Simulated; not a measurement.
# CuBiSCl₂: reading a single point

```yaml
crystal:
  lattice:
    - [3.99461, 0.00000, 0.00000]
    - [1.99730, -6.43425, 0.00000]
    - [0.00000, 0.00000, -8.65247]
  atoms:
    - { symbol: Bi, position: [0.29970, 0.40060, 0.75000] }
    - { symbol: Bi, position: [0.70030, 0.59940, 0.25000] }
    - { symbol: Cl, position: [0.35239, 0.29522, 0.43825] }
    - { symbol: Cl, position: [0.64761, 0.70478, 0.93825] }
    - { symbol: Cl, position: [0.64761, 0.70478, 0.56175] }
    - { symbol: Cl, position: [0.35239, 0.29522, 0.06175] }
    - { symbol: Cu, position: [0.00000, 0.00000, 0.50000] }
    - { symbol: Cu, position: [0.00000, 0.00000, 0.00000] }
    - { symbol: S, position: [0.93727, 0.12546, 0.75000] }
    - { symbol: S, position: [0.06273, 0.87454, 0.25000] }
```

The numbers come from plane-wave PAW DFT: PBEsol, no spin polarisation, 420 eV, 7×7×3 Γ-centred k points, fermi-dirac occupations (width 0.1 eV). Nothing was relaxed.

- Forces: The largest is on S10 (and as large on other atoms): 0.31 eV/Å, components (0.00, -0.31, 0.00). It makes 70° with the line to a nearest neighbour, Cu7 at 2.31 Å.
- Formation energy: -0.62 eV an atom against the elements' usual phases (free molecules for gases, crystals otherwise, with no correction for O₂ or N₂), so it is bound against them; other compounds may still compete. Relaxing would lower it.
- Charges: Bader charges in e: Cu +0.56, Bi +1.40, S -0.73, Cl -0.62. In the mean Bi gives up most and S takes most.
- Electronic structure: The gap is 0.52 eV, direct at the points sampled. A semilocal functional usually gives too small a gap.
- Band edges: Within 0.7 eV of the edges, the states project mainly on Cu d (63 %), Cl p (14 %) and S p (13 %) below the gap and on Bi p (61 %) and S p (14 %) above it.

Origin: a database entry at a rescaled volume. Caveats: no spin-orbit coupling, which can shift this gap by tenths of an eV.

Time and hardware: the run behind this (10 atoms in its input) took 1.7 min of wall time on one thread (processor not recorded). The program was a development build.
